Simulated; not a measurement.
Crystal: ZrSe2.

```
Zr Se
1.0
     3.79800    0.00000    0.00000
    -1.89900    3.28916    0.00000
     0.00000    0.00000    6.19200
Zr Se
1 2
Direct
  0.00000 0.00000 0.00000
  0.66667 0.33333 0.75000
  0.33333 0.66667 0.25000
```

Base run:

- Program: an electronic-structure code
- Functional: LDA
- Potentials or basis: all-electron LAPW, scalar-relativistic
- Cutoff: 215 eV (chosen from the basis error)
- Basis error allowed: 0.002 eV/atom
- k mesh: 8 × 8 × 5
- Occupations: fermi-dirac, width 0.05 eV
- Spin: no spin polarisation

Its results: band gap on the k mesh 0.33 eV, indirect (least direct gap 0.98 eV); pressure -3.1 GPa; largest force 0.081 eV/Å.

Task: The run is repeated on the same cell with these changes: functional from LDA to r2SCAN. What comes out?

Result: Band gap on the k mesh 0.71 eV, indirect (least direct gap 1.35 eV); pressure 1.4 GPa; largest force 0.149 eV/Å.

r2SCAN gives the wider gap, since meta-GGAs in the generalised Kohn-Sham scheme recover part of the derivative discontinuity.

A k mesh can miss the band edges.

Wall time of the runs with 3 atoms in the input: LDA band structure, 5.8 s; r2SCAN band structure, 7.1 s. They ran on 2 threads of AMD EPYC 9R45 (Zen 5). Each time covers all that its run computed. The hosts were shared with other jobs. The program was a development build.
